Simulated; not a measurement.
# NiPt (R-3m): single point with PBEsol

Aim: the single point of NiPt with PBEsol.

Program: an electronic-structure code. These are calculated values, not measurements. Logs are shortened: lines on timing, memory, paths and dates and some standing lists are left out, and cuts for length are marked.

**1. The cell of the first run**

Symmetry: R-3m, No. 166, trigonal system. Conventional cell: a = 2.707 Å, b = 2.707 Å, c = 12.689 Å, α = 90.00°, β = 90.00°, γ = 120.00°. Around Pt (site symmetry -3m) lie 6 Ni at 2.63 Å and 6 Pt at 2.71 Å. Ni (site symmetry -3m) is surrounded by 6 Pt at 2.63 Å and 6 Ni at 2.71 Å.

The cell comes from a database or a generator and needn't be the stable form of this composition.

**2. Single point, PBEsol, collinear spin, ferromagnetic start (strain_xy = 0)**

input.yaml reads:

```yaml
crystal:
  lattice:
    - [1.3535998424, 0.7815012334, 4.2296453483]
    - [-1.3535998424, 0.7815012334, 4.2296453483]
    - [0.0, -1.5630024668, 4.2296453483]
  atoms:
    - { symbol: Pt, position: [0.5, 0.5, 0.5] }
    - { symbol: Ni, position: [0.0, 0.0, 0.0], spin: 1.0 }
kpoints:
  mp_grid: { grid: [11, 11, 11] }
scf:
  occupations: { method: fermi_dirac, width: 0.05 }
hamiltonian:
  xc: pbesol
  pseudopotentials: { kind: all_electron, lapw: { basis_error: 0.001 } }
magnetization:
  spin_polarized: true
output:
  forces: true
  stress: true
  eigenvalues: true
```

Potentials or basis: all-electron LAPW, scalar-relativistic.

Run with:

```
> dft run input.yaml --threads 2 --pin off --max-ram 6144MiB --backend cpu --events-out ev --progress --plain --runs-dir out
```

Log:

```text
Warning: RAYON_NUM_THREADS=2 ignored (pool sized by the plan → 2); use --threads N
LAPW: plane waves up to 8.710 Å⁻¹, error target 1.0e-3 eV per atom; small_component_spin mean_spin; Ni in spheres of 1.282 Å, 18 of its electrons in bands, Dirac shells []; Pt in spheres of 1.347 Å, 42 of its electrons in bands, Dirac shells [] (how accurate: hamiltonian.pseudopotentials.lapw.basis_error, Limitations)
Engine: dft, x86_64-unknown-linux-gnu
Pseudopotentials: kind: all_electron
Pseudopotential: Pt, LAPW, valence charge 42, lapw/all_electron/scalar/gaussian/Pt, Koelling and Harmon's equation, gaussian nucleus
Pseudopotential: Ni, LAPW, valence charge 18, lapw/all_electron/scalar/gaussian/Ni, Koelling and Harmon's equation, gaussian nucleus
Functional definition: PBEsol
  exchange = pbesol_x
  correlation = pbesol_c
Crystal: 2 atoms, lattice volume = 26.846 Å³
Basis set: ecut = 289.0622713232145 eV, 299 PW (Γ), FFT grids on a1−a3, a2−a3, a3, exchange–correlation at level 2
Bands: 37, of which v1, the nominal top of the filled ones, is band 30 counted from 1 (29 counted from 0)
Symmetry: 12 space group operations
Space group: R-3m (ITA 166), of the structure as read, at distance tolerance 3.0e-5 Å
Magnetic group: BNS 166.97 (UNI 1327), of the structure as read, at distance tolerance 3.0e-5 Å
k-points: 146 of 1331
Non-local potential: Pt, projectors of the file, none
Non-local potential: Ni, projectors of the file, none
Initial density: superposition of atomic densities (chi_scale 0.1, normalization cell)
Starting moments: Σ|m| = 1 μB on 1 of 2 sites
Initial wavefunctions: plane waves of lowest kinetic energy (no species holds an atomic orbital)
Functional: x = pbesol(κ = 0.804, μ = 0.12345679012345678), c = pbesol(β = 0.046)
iter 1 solved again at ethr=1.05e-2 eV; its pass at ethr=1.00e-1 eV (dr2=6.33e0 eV) is discarded
SCF iter   1: F=—  HF=-542167.489740 eV  |F-HF|=—  |Δ(HF+E_count)|=         —  Δρ=6.57e-2 (↑3.58e-2 ↓6.57e-2)  dr2=6.33e0  dr2_m=1.69e-1  M=0.181 μB ∫|m|=0.206 μB  β_m=0.30  ethr=1.05e-2  ⟨swp⟩=2.0  Hψ=68825  notcnv=0
Mixer restart at iter 1: flushing history
preconditioner: auto → Kerker (q_TF=auto, 3.120 Å⁻¹)  [metal: Δε(μ)=0.001 eV  Ē_g=11.943 eV  σ=0.050 eV  W_gap=0.00  n_scr=16 (ndim 8)  ℏωp=32.1 eV  f_vac=0.000  D(μ)=2.11/eV (n_scr^D=28)]
spin=Collinear: Kerker preconditioning applied to the charge; magnetization (m = ρ↑ − ρ↓) channel mixes plain (no charge-response kernel on spin).
iter 2 solved again at ethr=3.24e-5 eV; its pass at ethr=1.05e-2 eV (dr2=1.95e-2 eV) is discarded
SCF iter   2: F=—  HF=-542166.582187 eV  |F-HF|=—  |Δ(HF+E_count)|=   9.08e-1  Δρ=1.05e-2 (↑5.91e-3 ↓1.05e-2)  dr2=1.94e-2  dr2_m=1.01e-2  M=1.016 μB ∫|m|=1.061 μB  β_m=0.27  ethr=3.24e-5  ⟨swp⟩=2.0  Hψ=55059  notcnv=0
SCF iter   3: F=—  HF=-542166.399002 eV  |F-HF|=—  |Δ(HF+E_count)|=   1.83e-1  Δρ=1.68e-2 (↑5.88e-3 ↓1.68e-2)  dr2=4.05e-1  dr2_m=8.69e-3  M=0.786 μB ∫|m|=0.829 μB  β_m=0.31  ethr=3.24e-5  ⟨swp⟩=3.0  Hψ=34033  notcnv=0
SCF iter   4: F=—  HF=-542166.376652 eV  |F-HF|=—  |Δ(HF+E_count)|=         —  Δρ=8.68e-3 (↑4.41e-3 ↓8.68e-3)  dr2=1.18e-1  dr2_m=2.88e-3  M=0.934 μB ∫|m|=0.990 μB  β_m=0.51  ethr=3.24e-5  ⟨swp⟩=2.0  Hψ=32543  notcnv=0
the basis was enlarged: its passes take 2.2 MiB over the memory plan, 2 of 2 planned eigensolver slots
SCF iter   5: F=—  HF=-542166.368562 eV  |F-HF|=—  |Δ(HF+E_count)|=   8.09e-3  Δρ=3.39e-3 (↑3.05e-3 ↓3.39e-3)  dr2=7.84e-3  dr2_m=1.63e-3  M=1.014 μB ∫|m|=1.094 μB  β_m=0.75  ethr=3.24e-5  ⟨swp⟩=2.0  Hψ=31344  notcnv=0
SCF iter   6: F=—  HF=-542166.362572 eV  |F-HF|=—  |Δ(HF+E_count)|=   5.99e-3  Δρ=1.54e-3 (↑1.54e-3 ↓1.42e-3)  dr2=3.52e-3  dr2_m=2.59e-4  M=1.022 μB ∫|m|=1.117 μB  β_m=0.78  ethr=1.31e-5  ⟨swp⟩=2.0  Hψ=31329  notcnv=0
SCF iter   7: F=—  HF=-542166.361515 eV  |F-HF|=—  |Δ(HF+E_count)|=   1.06e-3  Δρ=7.77e-4 (↑7.77e-4 ↓5.60e-4)  dr2=1.07e-3  dr2_m=4.32e-5  M=1.027 μB ∫|m|=1.129 μB  β_m=0.67  ethr=5.87e-6  ⟨swp⟩=2.0  Hψ=31318  notcnv=0
SCF iter   8: F=—  HF=-542166.361211 eV  |F-HF|=—  |Δ(HF+E_count)|=   3.04e-4  Δρ=1.74e-4 (↑1.74e-4 ↓1.64e-4)  dr2=1.84e-5  dr2_m=3.51e-6  M=1.032 μB ∫|m|=1.137 μB  β_m=0.83  ethr=1.78e-6  ⟨swp⟩=2.0  Hψ=31319  notcnv=0
SCF iter   9: F=—  HF=-542166.361222 eV  |F-HF|=—  |Δ(HF+E_count)|=   1.10e-5  Δρ=4.60e-5 (↑4.60e-5 ↓4.04e-5)  dr2=3.40e-6  dr2_m=1.03e-7  M=1.032 μB ∫|m|=1.136 μB  β_m=0.89  ethr=3.07e-8  ⟨swp⟩=2.0  Hψ=31316  notcnv=0
SCF iter  10: F=—  HF=-542166.361222 eV  |F-HF|=—  |Δ(HF+E_count)|=   2.89e-7  Δρ=2.46e-5 (↑1.59e-5 ↓2.46e-5)  dr2=7.69e-7  dr2_m=1.75e-8  M=1.033 μB ∫|m|=1.136 μB  β_m=0.95  ethr=5.67e-9  ⟨swp⟩=2.0  Hψ=31316  notcnv=0
SCF iter  11: F=—  HF=-542166.361222 eV  |F-HF|=—  |Δ(HF+E_count)|=   1.42e-7  Δρ=1.12e-5 (↑7.68e-6 ↓1.12e-5)  dr2=9.82e-8  dr2_m=8.46e-9  M=1.033 μB ∫|m|=1.136 μB  β_m=0.94  ethr=1.28e-9  ⟨swp⟩=2.0  Hψ=31316  notcnv=0
SCF iter  12: F=—  HF=-542166.361222 eV  |F-HF|=—  |Δ(HF+E_count)|=   2.10e-8  Δρ=2.07e-6 (↑2.07e-6 ↓1.86e-6)  dr2=2.38e-9  dr2_m=6.23e-10  M=1.033 μB ∫|m|=1.136 μB  β_m=0.97  ethr=1.64e-10  ⟨swp⟩=2.0  Hψ=31316  notcnv=0
SCF iter  13: F=-542166.361222 eV  HF=-542166.361222 eV  |F-HF|=1.98e-9  |Δ(HF+E_count)|=  1.16e-10  Δρ=6.33e-7 (↑4.06e-7 ↓6.33e-7)  dr2=1.75e-10  dr2_m=2.22e-11  M=1.033 μB ∫|m|=1.136 μB  ethr=6.77e-12 (applied; sched 3.97e-12)  ⟨swp⟩=2.0  Hψ=31316  notcnv=0
SCF 1 converged in 13 iterations: F = -542166.361222 eV  dr2 = 1.75e-10
SCF converged after 13 iterations
Magnetization: 1.0325 μB (30.5163 up, 29.4837 down)
Absolute magnetization: 1.1362 μB (∫|ρ↑−ρ↓|)
Spin contamination: 0.0144 ħ² per cell (⟨S²⟩ above its minimum at these occupations)
Per-site moments (μB) at R_I (Å): [(0.24814384098964837, 1.347444156826697), (0.8197848273692703, 1.2822804386732611)]
Free energy (F): -542166.361222 eV
Harris-Foulkes:  -542166.361222 eV  (|F-HF|=1.98e-9)
Internal energy: -542166.336745 eV  (E = F + TS)
E sigma→0 (E₀):  -542166.348983 eV
Entropy (-TS):   -0.024477 eV (-12.238 meV/atom)
Fermi energy:    23.376177 eV
--- Per-component energies (eV) ---
  E_band       = -3729.600439
  E_kinetic    = 610680.864381
  E_xc         = -11248.398448
  E_electrostatic = -1141598.802677  (all electrons and nuclei)
  E_smearing   = -0.024477  (= −TS)
  E_closure    = 0.000000  (closes the sum)
  E_atoms      = -542151.527192  (free atoms, spherical and without spin; not in F)
  Σ components = -542166.361222   (vs F -542166.361222, Δ=0.00e0)
  Basis errors (estimates in eV, not in F): energy 2.5e-4 per atom: plane waves 2.1e-4 (1.1e-4 summed), levels above the bands 9.0e-141, relativity 3.5e-8, radial functions 4.4e-5, core shells 2.5e-7; eigenvalues (radial functions only) 1.7e-6; not estimated: angular momenta, meshes, grids; target (lapw.basis_error) 1.0e-3; muffin-tin radii Ni 1.282 Å, Pt 1.347 Å
--- Forces (eV/Å), atoms counted from 1 ---
  atom   1  Pt     0.00000000     0.00000000     0.00000000
  atom   2  Ni    -0.00000000    -0.00000000    -0.00000000
  max |Σ_I F_I| component: 6.31e-30 eV/Å
--- Stress (GPa, compression-positive) ---
       -7.372362      -0.000000       0.000000
       -0.000000      -7.372362      -0.000000
        0.000000      -0.000000      -6.945107
  P = ⅓ Tr σ = -7.2299 GPa (-72.299 kbar)
--- Band table (eV; the first three rows and the last of 292) ---
  k-point 0 ↑: bands = ["-279.9078", "-279.9078", "-279.9025", "-279.8694", "-279.8694", "-79.8482", "-75.3832", "-43.8777", "-43.8619", "-43.8409", "-43.8409", "-43.8383", "-43.8258", "-43.8258", "-40.4654", "-40.3055", "-40.3055", "-29.5285", "-29.3640", "-29.3640", "13.5716", "16.9466", "19.4487", "19.4487", "20.6734", "20.6734", "20.9589", "22.0297", "22.0297", "23.0374", "23.0374", "23.3051", "29.6373", "38.6108", "41.7997", "42.5016", "42.5016"]
  k-point 1 ↑: bands = ["-279.9078", "-279.9078", "-279.9025", "-279.8694", "-279.8694", "-79.8476", "-75.3807", "-43.8775", "-43.8622", "-43.8410", "-43.8409", "-43.8381", "-43.8259", "-43.8258", "-40.4647", "-40.3105", "-40.3067", "-29.5240", "-29.4020", "-29.3732", "13.8827", "17.1515", "19.2835", "19.6710", "20.4493", "20.7214", "21.0144", "21.8560", "21.9571", "22.0620", "22.9557", "24.7972", "29.7100", "38.9977", "40.7789", "41.8017", "42.1432"]
  k-point 2 ↑: bands = ["-279.9078", "-279.9078", "-279.9025", "-279.8694", "-279.8694", "-79.8462", "-75.3740", "-43.8770", "-43.8632", "-43.8414", "-43.8409", "-43.8378", "-43.8259", "-43.8256", "-40.4627", "-40.3242", "-40.3102", "-29.5116", "-29.5030", "-29.3980", "14.7471", "17.6618", "18.9743", "19.7569", "20.2637", "20.8765", "21.0548", "21.2183", "21.8047", "22.1718", "22.7412", "26.3937", "30.0923", "37.1127", "40.2404", "41.2872", "41.4117"]
  k-point 145 ↓: bands = ["-279.8851", "-279.8851", "-279.8741", "-279.8471", "-279.8471", "-78.8354", "-75.2329", "-43.8414", "-43.8315", "-43.8027", "-43.8025", "-43.8025", "-43.7927", "-43.7925", "-39.4635", "-39.3305", "-39.3265", "-29.3178", "-29.2402", "-29.2115", "15.1107", "17.3302", "19.4276", "19.5712", "20.0415", "21.2158", "21.9767", "22.1206", "22.2894", "22.4014", "22.8949", "23.1167", "36.6199", "39.1207", "39.5842", "41.9248", "42.7167"]
```

It took 34 s on 2 threads of Intel Xeon 6975P-C (Granite Rapids), shared host; peak memory 1 GiB.

What came out:

```yaml
Free_energy: -542166.3612 eV
Pressure: -7.2 GPa
Band_gap_on_the_k_mesh: none (metal or under the smearing width)
Net_moment: 1.03 μB per cell
Absolute_moment: 1.14 μB per cell
Site_moments: Pt +0.25; Ni +0.82 μB
```

Levels at points of the mesh, in eV from the Fermi level:
Spin up:
```csv
k point,band 29,band 30,band 31,band 32,band 33,band 34
"(0.00, 0.00, 0.00)",-1.35,-0.34,-0.34,-0.07,6.26,15.23
```
Spin down:
```
           k point  band 27  band 28  band 29  band 30  band 31  band 32  band 33  band 34
(0.00, 0.00, 0.00)    -1.72    -0.73    -0.73    -0.07     0.34     0.34     6.53    15.24
```
